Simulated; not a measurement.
Crystal: BaAu2.

```
CELL_PARAMETERS angstrom
4.80400 0.00000 0.00000
-2.40200 4.16039 0.00000
0.00000 0.00000 4.11900
ATOMIC_POSITIONS crystal
Au 0.66667 0.33333 0.50000
Au 0.33333 0.66667 0.50000
Ba 0.00000 0.00000 0.00000
```

```yaml
Program: an electronic-structure code
Task: single point
Functional: PBE
Potentials_or_basis: built-in PAW
Cutoff: "420 eV (not typed: the program's choice for these potentials)"
k_mesh: 7 × 7 × 7
Occupations: fermi-dirac, width 0.05 eV
Spin: no spin polarisation
```

On this cell: pressure 3.2 GPa; largest force under 0.003 eV/Å; band gap on the k mesh none (metal or under the smearing width).

The same run follows on a disturbed copy (atoms moved at random, drawn with an rms of 0.05 Å):

```xyz
3
Lattice="4.8040 0.0000 0.0000 -2.4020 4.1604 0.0000 0.0000 0.0000 4.1190" Properties=species:S:1:pos:R:3 pbc="T T T"
Au    2.3704    1.3495    2.0577
Au    0.0171    2.8297    2.0351
Ba   -0.0389    0.0132   -0.0301
```

Problem. What does the disturbed cell give?

Solution. The energy (extrapolated to zero smearing) moves by +9.9 meV/atom; pressure 3.4 GPa; largest force 0.561 eV/Å; band gap on the k mesh none (metal or under the smearing width).

Forces on the atoms (eV/Å):
```
Au   0.119  0.525 -0.037
Au  -0.212 -0.519 -0.012
Ba   0.092 -0.006  0.049
```

Stress tensor (GPa, compression positive):
```
 2.81 -0.48  0.01
-0.48  5.30  0.01
 0.01  0.01  2.22
```

Time and hardware: of two timed runs behind this (PBE single point; inputs of 3 atoms), the shorter took 5.6 s of wall time and the longer 38 s, on 2 threads of Arm Neoverse N1. Launch command: `dft run input.yaml --threads 2 --pin off --max-ram 5120MiB --backend cpu --events-out ev --progress --plain --runs-dir out`. The hosts were shared, and the program was a development build.
